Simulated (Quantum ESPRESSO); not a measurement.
# AlCu3 (Fm-3m) in Quantum ESPRESSO: convergence with wavefunction cutoff

Aim: find how far wavefunction cutoff must go before the results for AlCu3 settle, at PBE. This setting moves, with any that are tied to it; all else stays.

Everything below comes from runs of Quantum ESPRESSO 7.5. Logs are shortened: lines on timing, memory, paths and dates and some standing lists are left out, and cuts for length are marked.

### Step 1. The structure

It takes space group Fm-3m (No. 225, cubic). Conventional cell: a = 5.776 Å, b = 5.776 Å, c = 5.776 Å, α = 90.00°, β = 90.00°, γ = 90.00°. Cu (site symmetry -43m) is surrounded by 4 Al at 2.50 Å and 4 Cu at 2.50 Å. Cu (site symmetry m-3m) has 8 Cu at 2.50 Å as nearest neighbours. Al (site symmetry m-3m) has 8 Cu at 2.50 Å as nearest neighbours.

The cell comes from a database or a generator and needn't be the stable form of this composition.

### Step 2. With wavefunction cutoff 18 Ry

The input, pw.in:

```
&CONTROL
  calculation = 'scf'
  prefix = 'pwscf'
  outdir = './tmp'
  pseudo_dir = './pseudo'
  tprnfor = .true.
  tstress = .true.
  disk_io = 'nowf'
/
&SYSTEM
  ibrav = 0
  nat = 4
  ntyp = 2
  ecutwfc = 18
  ecutrho = 360
  nbnd = 40
  occupations = 'smearing'
  smearing = 'mp'
  degauss = 0.00367493
/
&ELECTRONS
  conv_thr = 8d-10
  electron_maxstep = 120
  mixing_beta = 0.5
/
ATOMIC_SPECIES
Cu    63.5460 cu_pbe_v1.2.uspp.F.UPF
Al    26.9815 al_pbe_v1.uspp.F.UPF
CELL_PARAMETERS angstrom
   0.0000000000    2.8880109880    2.8880109880
   2.8880109880    0.0000000000    2.8880109880
   2.8880109880    2.8880109880    0.0000000000
ATOMIC_POSITIONS crystal
Cu     0.7500000000    0.7500000000    0.7500000000
Cu     0.2500000000    0.2500000000    0.2500000000
Cu     0.5000000000    0.5000000000    0.5000000000
Al     0.0000000000    0.0000000000    0.0000000000
K_POINTS automatic
8 8 8 0 0 0
```

Potentials or basis: GBRV 1.5 PBE.

Launch:

```sh
OMP_NUM_THREADS=1 pw.x -in pw.in > pw.out
```

Wall time 33 s (1 thread of Arm Neoverse V1, shared host); peak memory 0.18 GiB.

Results:

| Item | Value |
| --- | --- |
| Free energy | -16293.4750 eV |
| Pressure | -3988.7 GPa |
| Band gap on the k mesh | none (metal or under the smearing width) |

### Step 3. With wavefunction cutoff 22 Ry

Edit pw.in of step 2 so:

```diff
@@ -13,3 +13,3 @@
   ntyp = 2
-  ecutwfc = 18
+  ecutwfc = 22
   ecutrho = 360
```

Potentials or basis: GBRV 1.5 PBE.

Launch:

```sh
OMP_NUM_THREADS=1 pw.x -in pw.in > pw.out
```

Run time: 36 s. Hardware: 1 thread of Arm Neoverse V1, shared host; peak memory 0.19 GiB.

What came out:

```yaml
Free_energy: -16505.8379 eV
Pressure: -1175.9 GPa
Band_gap_on_the_k_mesh: none (metal or under the smearing width)
```

### Step 4. With wavefunction cutoff 27 Ry

Edit pw.in of step 3 so:

```diff
@@ -13,3 +13,3 @@
   ntyp = 2
-  ecutwfc = 22
+  ecutwfc = 27
   ecutrho = 360
```

Launch:

```sh
OMP_NUM_THREADS=1 pw.x -in pw.in > pw.out
```

Wall time 50 s (1 thread of Arm Neoverse V1, shared host); peak memory 0.19 GiB.

Results:

```yaml
Free_energy: -16562.8096 eV
Pressure: -237.0 GPa
Band_gap_on_the_k_mesh: none (metal or under the smearing width)
```

### Step 5. With wavefunction cutoff 31 Ry

Edit pw.in of step 4 so:

```diff
@@ -13,3 +13,3 @@
   ntyp = 2
-  ecutwfc = 27
+  ecutwfc = 31
   ecutrho = 360
```

Launch:

```sh
OMP_NUM_THREADS=1 pw.x -in pw.in > pw.out
```

It took 40 s on 1 thread of Arm Neoverse V1, shared host; peak memory 0.19 GiB.

What came out:

| Item | Value |
| --- | --- |
| Free energy | -16571.2949 eV |
| Pressure | -52.4 GPa |
| Band gap on the k mesh | none (metal or under the smearing width) |

### Step 6. With wavefunction cutoff 36 Ry

Edit pw.in of step 5 so:

```diff
@@ -13,3 +13,3 @@
   ntyp = 2
-  ecutwfc = 31
+  ecutwfc = 36
   ecutrho = 360
```

Potentials or basis: GBRV 1.5 PBE.

Launch:

```sh
OMP_NUM_THREADS=1 pw.x -in pw.in > pw.out
```

Run time: 51 s. Hardware: 1 thread of Arm Neoverse V1, shared host; peak memory 0.2 GiB.

The run converged. Its results:

| Item | Value |
| --- | --- |
| Free energy | -16573.0096 eV |
| Pressure | 0.3 GPa |
| Band gap on the k mesh | none (metal or under the smearing width) |

### Step 7. With wavefunction cutoff 40 Ry

Edit pw.in of step 6 so:

```diff
@@ -13,3 +13,3 @@
   ntyp = 2
-  ecutwfc = 36
+  ecutwfc = 40
   ecutrho = 360
```

Launch:

```sh
OMP_NUM_THREADS=1 pw.x -in pw.in > pw.out
```

Wall time 57 s (1 thread of Arm Neoverse V1, shared host); peak memory 0.2 GiB.

The run converged. Its results:

* Free energy: -16573.1110 eV
* Pressure: 6.1 GPa
* Band gap on the k mesh: none (metal or under the smearing width)

### Step 8. With wavefunction cutoff 45 Ry

Edit pw.in of step 7 so:

```diff
@@ -13,3 +13,3 @@
   ntyp = 2
-  ecutwfc = 40
+  ecutwfc = 45
   ecutrho = 360
```

Launch:

```sh
OMP_NUM_THREADS=1 pw.x -in pw.in > pw.out
```

It took 85 s on 1 thread of Arm Neoverse V1, shared host; peak memory 0.2 GiB.

Results (log left out):

```yaml
Free_energy: -16573.1308 eV
Pressure: 5.4 GPa
Band_gap_on_the_k_mesh: none (metal or under the smearing width)
```

### Step 9. With wavefunction cutoff 54 Ry

Edit pw.in of step 8 so:

```diff
@@ -13,4 +13,4 @@
   ntyp = 2
-  ecutwfc = 45
-  ecutrho = 360
+  ecutwfc = 54
+  ecutrho = 432
   nbnd = 40
```

Potentials or basis: GBRV 1.5 PBE.

Launch:

```sh
OMP_NUM_THREADS=1 pw.x -in pw.in > pw.out
```

Run time: 1.8 min. Hardware: 1 thread of Arm Neoverse V1, shared host; peak memory 0.24 GiB.

It converged, with:

| Property | Result |
| --- | --- |
| Free energy | -16573.2069 eV |
| Pressure | 5.7 GPa |
| Band gap on the k mesh | none (metal or under the smearing width) |

### Step 10. With wavefunction cutoff 68 Ry

Edit pw.in of step 9 so:

```diff
@@ -13,4 +13,4 @@
   ntyp = 2
-  ecutwfc = 54
-  ecutrho = 432
+  ecutwfc = 68
+  ecutrho = 544
   nbnd = 40
```

Potentials or basis: GBRV 1.5 PBE.

Launch:

```sh
OMP_NUM_THREADS=1 pw.x -in pw.in > pw.out
```

pw.out:

```text
This program is part of the open-source Quantum ESPRESSO suite
     for quantum simulation of materials; please cite
         "P. Giannozzi et al., J. Phys.:Condens. Matter 21 395502 (2009);
         "P. Giannozzi et al., J. Phys.:Condens. Matter 29 465901 (2017);
         "P. Giannozzi et al., J. Chem. Phys. 152 154105 (2020);
     in publications or presentations arising from this work. More details at

     Message from routine setup:
     using ibrav=0 with symmetry is DISCOURAGED, use correct ibrav instead

     G-vector sticks info
     --------------------
     sticks:   dense  smooth     PW     G-vecs:    dense   smooth      PW
     Sum        2233    1123    337                69665    24693    3943

     Using Slab Decomposition

     bravais-lattice index     =            0
     lattice parameter (alat)  =       7.7181  a.u.
     unit-cell volume          =     325.1046 (a.u.)^3
     number of atoms/cell      =            4
     number of atomic types    =            2
     number of electrons       =        60.00
     number of Kohn-Sham states=           40
     kinetic-energy cutoff     =      68.0000  Ry
     charge density cutoff     =     544.0000  Ry
     scf convergence threshold =      8.0E-10
     mixing beta               =       0.5000
     number of iterations used =            8  plain     mixing
     Exchange-correlation= SLA  PW   PBE  PBE
                           (   1   4   3   4   0   0   0)

     celldm(1)=   7.718141  celldm(2)=   0.000000  celldm(3)=   0.000000
     celldm(4)=   0.000000  celldm(5)=   0.000000  celldm(6)=   0.000000

     crystal axes: (cart. coord. in units of alat)
               a(1) = (   0.000000   0.707107   0.707107 )
               a(2) = (   0.707107   0.000000   0.707107 )
               a(3) = (   0.707107   0.707107   0.000000 )

     reciprocal axes: (cart. coord. in units 2 pi/alat)
               b(1) = ( -0.707107  0.707107  0.707107 )
               b(2) = (  0.707107 -0.707107  0.707107 )
               b(3) = (  0.707107  0.707107 -0.707107 )

     PseudoPot. # 1 for Cu read from file:
     cu_pbe_v1.2.uspp.F.UPF
     Pseudo is Ultrasoft + core correction, Zval = 19.0
     Generated by new atomic code, or converted to UPF format
     Using radial grid of  867 points,  6 beta functions with:
                l(1) =   0
                l(2) =   0
                l(3) =   1
                l(4) =   1
                l(5) =   2
                l(6) =   2
     Q(r) pseudized with  8 coefficients,  rinner =    1.150   1.150   1.150
                                                       1.150   1.150

     PseudoPot. # 2 for Al read from file:
     al_pbe_v1.uspp.F.UPF
     Pseudo is Ultrasoft + core correction, Zval =  3.0
     Generated by new atomic code, or converted to UPF format
     Using radial grid of  893 points,  3 beta functions with:
                l(1) =   0
                l(2) =   1
                l(3) =   2
     Q(r) pseudized with  8 coefficients,  rinner =    0.900   0.900   0.900
                                                       0.900   0.900

     atomic species   valence    mass     pseudopotential
     Cu               19.00    63.54600     Cu( 1.00)
     Al                3.00    26.98150     Al( 1.00)

     48 Sym. Ops., with inversion, found

   Cartesian axes

     site n.     atom                  positions (alat units)
         1        Cu     tau(   1) = (   1.0606602   1.0606602   1.0606602  )
         2        Cu     tau(   2) = (   0.3535534   0.3535534   0.3535534  )
         3        Cu     tau(   3) = (   0.7071068   0.7071068   0.7071068  )
         4        Al     tau(   4) = (   0.0000000   0.0000000   0.0000000  )

     number of k points=    29  Methfessel-Paxton smearing, width (Ry)=  0.0037
                       cart. coord. in units 2pi/alat
        k(    1) = (   0.0000000   0.0000000   0.0000000), wk =   0.0039062
        k(    2) = (   0.0883883   0.0883883  -0.0883883), wk =   0.0312500
        k(    3) = (   0.1767767   0.1767767  -0.1767767), wk =   0.0312500
        k(    4) = (   0.2651650   0.2651650  -0.2651650), wk =   0.0312500
        k(    5) = (  -0.3535534  -0.3535534   0.3535534), wk =   0.0156250
        k(    6) = (   0.1767767   0.0000000   0.0000000), wk =   0.0234375
[... 21 lines left out ...]
        k(   28) = (  -0.7071068   0.1767767  -0.0000000), wk =   0.0468750
        k(   29) = (  -0.7071068   0.3535534   0.0000000), wk =   0.0234375

     Dense  grid:    69665 G-vectors     FFT dimensions: (  60,  60,  60)

     Smooth grid:    24693 G-vectors     FFT dimensions: (  45,  45,  45)

     Initial potential from superposition of free atoms

     starting charge      56.9975, renormalised to      60.0000
     Starting wfcs are   43 randomized atomic wfcs

     Self-consistent Calculation

     iteration #  1     ecut=    68.00 Ry     beta= 0.50
     Davidson diagonalization with overlap
     ethr =  1.00E-02,  avg # of iterations =  4.9

     total energy              =   -1206.67075396 Ry
     estimated scf accuracy    <      20.89814012 Ry
[... 83 lines left out ...]
     iteration # 12     ecut=    68.00 Ry     beta= 0.50
     Davidson diagonalization with overlap
     ethr =  6.40E-06,  avg # of iterations =  2.2
     Minimization algorithm failed to find Fermi energy: reverting to bisection
     Possible cause: smearing is larger than the electronic band-gap.

     WARNING: integrated charge=    60.00031176, expected=    60.00000000

     total energy              =   -1218.11041292 Ry
     estimated scf accuracy    <       0.00062010 Ry
[... 10 lines left out ...]
     iteration # 14     ecut=    68.00 Ry     beta= 0.50
     Davidson diagonalization with overlap
     ethr =  1.98E-07,  avg # of iterations =  2.1
     Minimization algorithm failed to find Fermi energy: reverting to bisection
     Possible cause: smearing is larger than the electronic band-gap.

     WARNING: integrated charge=    60.00041854, expected=    60.00000000

     total energy              =   -1218.11043364 Ry
     estimated scf accuracy    <       0.00001346 Ry
[... 37 lines left out ...]
     iteration # 19     ecut=    68.00 Ry     beta= 0.50
     Davidson diagonalization with overlap
     ethr =  1.85E-12,  avg # of iterations =  3.8

     End of self-consistent calculation

          k = 0.0000 0.0000 0.0000 (  3119 PWs)   bands (ev):

   -98.2736 -98.2712 -97.9632 -55.6629 -55.6629 -55.6629 -55.6547 -55.6547
   -55.6547 -55.3485 -55.3485 -55.3485   4.2209  10.2003  10.2003  10.2834
    10.2834  10.2834  11.1275  11.1275  11.1275  12.1600  12.1600  12.1600
    12.3315  12.3315  12.4438  12.4438  18.6694  18.6694  18.6694  19.0387
    19.0387  19.0387  19.9388  21.4225  21.7057  21.7057  21.7057  24.9514
[... 147 lines left out ...]
   -98.2724 -98.2721 -97.9635 -55.6670 -55.6662 -55.6635 -55.6541 -55.6529
   -55.6506 -55.3500 -55.3476 -55.3470   8.1242   8.7847   9.1365  10.0419
    10.8060  10.8757  11.0545  11.2035  11.5013  11.5435  11.5831  11.7187
    12.1596  12.2815  12.5555  12.5965  12.6769  12.9893  14.1021  17.2384
    20.1502  23.3220  23.7003  23.7889  24.5466  27.6751  28.9670  30.2018

          k =-0.7071 0.0000 0.0000 (  3058 PWs)   bands (ev):

   -98.2726 -98.2719 -97.9635 -55.6682 -55.6682 -55.6651 -55.6512 -55.6512
   -55.6502 -55.3512 -55.3467 -55.3467   8.0647   8.3321   9.7293   9.9099
    10.9012  10.9012  10.9690  11.3922  11.3922  11.8385  11.9651  12.2597
    12.3096  12.5925  12.5925  12.6155  12.7041  12.7041  12.8213  16.9090
    17.2520  25.7976  25.7976  26.2421  26.7760  26.7760  28.2640  29.9843
[... 43 lines left out ...]
   -98.2724 -98.2721 -97.9635 -55.6675 -55.6640 -55.6595 -55.6594 -55.6528
   -55.6510 -55.3488 -55.3487 -55.3471   7.5626   9.0330   9.3604  10.1642
    10.6455  10.8889  11.0681  11.0842  11.3706  11.4412  11.6075  11.6584
    12.2655  12.3413  12.4261  12.6104  12.9395  13.2138  14.2527  18.7596
    20.7233  20.7778  22.7292  24.1233  24.7916  26.5610  28.1201  29.9288

          k =-0.7071 0.1768-0.0000 (  3094 PWs)   bands (ev):

   -98.2725 -98.2720 -97.9635 -55.6685 -55.6658 -55.6648 -55.6537 -55.6511
   -55.6504 -55.3505 -55.3474 -55.3468   8.1626   8.5591   9.7076   9.7098
    10.8638  10.9474  11.1167  11.1559  11.3819  11.6255  11.8403  11.8794
    12.2879  12.5187  12.5584  12.6060  12.6711  12.8670  12.9194  18.0079
    18.2496  23.5496  23.5526  25.9424  26.9797  27.9446  28.2853  29.8169

          k =-0.7071 0.3536 0.0000 (  3052 PWs)   bands (ev):

   -98.2722 -98.2722 -97.9635 -55.6688 -55.6645 -55.6598 -55.6598 -55.6507
   -55.6507 -55.3489 -55.3489 -55.3468   8.2766   9.1403   9.1403   9.6711
    10.9421  11.0034  11.0319  11.0319  11.2950  11.2950  11.7224  11.8611
    12.3845  12.3845  12.5353  12.5559  12.7332  12.9329  12.9329  20.4998
    20.4998  20.5342  20.6314  26.1144  27.5579  27.5579  28.4770  29.1053

     the Fermi energy is    14.9792 ev

     WARNING: integrated charge=    60.00058207, expected=    60.00000000

!    total energy              =   -1218.10984921 Ry
     estimated scf accuracy    <          5.2E-10 Ry
     smearing contrib. (-TS)   =       0.00002169 Ry
     internal energy E=F+TS    =   -1218.10987089 Ry

     The total energy is F=E-TS. E is the sum of the following terms:
     one-electron contribution =    -930.90058342 Ry
     hartree contribution      =     498.63597051 Ry
     xc contribution           =    -120.84692830 Ry
     ewald contribution        =    -664.99832968 Ry

     convergence has been achieved in  19 iterations

     Forces acting on atoms (cartesian axes, Ry/au):

     atom    1 type  1   force =     0.00000000    0.00000000    0.00000000
     atom    2 type  1   force =     0.00000000    0.00000000    0.00000000
     atom    3 type  1   force =     0.00000000   -0.00000000   -0.00000000
     atom    4 type  2   force =    -0.00000000   -0.00000000    0.00000000

     Total force =     0.000000     Total SCF correction =     0.000000

     Computing stress (Cartesian axis) and pressure

          total   stress  (Ry/bohr**3)                   (kbar)     P=       59.92
   0.00040734  -0.00000000  -0.00000000           59.92       -0.00       -0.00
  -0.00000000   0.00040734  -0.00000000           -0.00       59.92       -0.00
   0.00000000  -0.00000000   0.00040734            0.00       -0.00       59.92

=------------------------------------------------------------------------------=
   JOB DONE.
=------------------------------------------------------------------------------=
```

Run time: 2.8 min. Hardware: 1 thread of Arm Neoverse V1, shared host; peak memory 0.33 GiB.

What came out:

```
Free energy            : -16573.2288 eV
Pressure               : 6.0 GPa
Band gap on the k mesh : none (metal or under the smearing width)
```

### Step 11. Result

```tsv
wavefunction cutoff	energy less the tightest run, at zero smearing (meV/atom)	pressure (GPa)	SCF cycles	CPU time (s)	peak memory (GiB)
18 Ry	69938.51	-3988.71	21	33	0.18
22 Ry	16847.73	-1175.91	20	36	0.19
27 Ry	2604.83	-237.01	30	50	0.19
31 Ry	483.49	-52.36	15	40	0.19
36 Ry	54.80	0.29	17	51	0.2
40 Ry	29.45	6.09	22	57	0.2
45 Ry	24.50	5.42	20	85	0.2
54 Ry	5.47	5.73	19	110	0.24
68 Ry	0.00	5.99	19	170	0.33
```

Not settled before the last step: the energy (to 1 meV/atom), the pressure (to 0.1 GPa). The tightest run that finished is the yardstick and may itself not be fully converged.
